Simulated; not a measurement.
**Te$_{2}$Ru, a database entry at a rescaled volume**

```
Ru Te
1.0
     6.41173    0.00000    0.00000
     0.00000    6.41173    0.00000
     0.00000    0.00000    6.41173
Ru Te
4 8
Direct
  0.00000 0.00000 0.00000
  0.50000 0.00000 0.50000
  0.50000 0.50000 0.00000
  0.00000 0.50000 0.50000
  0.37306 0.37306 0.37306
  0.12694 0.62694 0.87306
  0.87306 0.12694 0.62694
  0.62694 0.87306 0.12694
  0.62694 0.62694 0.62694
  0.87306 0.37306 0.12694
  0.12694 0.87306 0.37306
  0.37306 0.12694 0.87306
```

The numbers come from plane-wave PAW DFT: PBEsol, no spin polarisation, 420 eV, 4×4×4 Γ-centred k points, fermi-dirac occupations (width 0.0359 eV). Nothing was relaxed.

What is the formation energy?

-0.35 eV an atom against the elements' usual phases (free molecules for gases, crystals otherwise, with no correction for O₂ or N₂), so it is bound against them; other compounds may still compete. Relaxing would lower it.

Which atom feels the largest force, and which way?

The largest is on Te5 (and as large on other atoms): 0.16 eV/Å, components (-0.09, -0.09, -0.09). It makes 80° with the line to a nearest neighbour, Ru2 at 2.65 Å.

How is the charge shared?

Bader charges in e: Te +0.08, Ru -0.16. In the mean Te gives up most and Ru takes most.

What do density and ELF say about some of the short contacts?

Ru–Te at 2.65 Å: least valence density 0.46 e/Å³ and ELF 0.38 there. Te–Te at 2.82 Å: least valence density 0.44 e/Å³ and ELF 0.70 there. Both are smooth PAW fields, read partly inside the augmentation spheres.

Metal or insulator?

Counting bands on this mesh leaves a gap of 0.14 eV, but it is narrow, so a finer mesh and a narrower smearing would have to settle it.

Is the cell too large or too small?

The pressure is -2.0 GPa (compression positive), so with the atoms held at these fractions the cell would first shrink.

Origin: a database entry at a rescaled volume. Caveats: the gap is not wide against the smearing.

Cost: the run behind this (12 atoms in its input) took 3.5 min (wall time) on one thread (processor not recorded). The program was a development build.
